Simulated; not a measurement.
A crystal relaxed with r2SCAN+rVV10 in a PAW code has space group Fm-3m (No. 225) and a = 6.360 Å.

```tsv
atom	site	x	y	z
Xx	4a	0.0000	0.0000	0.0000
Cl	4b	0.5000	0.0000	0.0000
```

r2SCAN gives a direct gap of 2.58 eV at L. With HSE06 the gap is 3.01 eV and direct, at L. The PBE gap is direct at L: 2.28 eV. Meshes: r2SCAN 8×8×8, HSE06 6×6×6, PBE 8×8×8. r2SCAN's ε∞ is 4.2 in all directions.

Problem. Which element is Xx?
A. Al
B. Ga
C. Tl
D. B

Solution. C. Xx is Tl: TlCl (Fm-3m) from a database structure. Tl is surrounded by 6 Cl at 3.18 Å; Cl is surrounded by 6 Tl at 3.18 Å.

No spin polarisation and no zero-point or thermal motion.

Spin-orbit coupling is left out; in compounds of Pb, Bi, Tl or Hg it can lower a gap by up to about 1 eV, split its edges or invert the bands.

The meshes of the hybrids are coarse, so their gaps aren't converged to the digits shown.

Run times: 8 timed runs behind this (inputs of 2 atoms) needed 0.94 to 49 s of wall time each (median 7 s), on 2 threads of Intel Xeon Platinum 8488C (Sapphire Rapids). The hosts were shared, and the program was a development build.
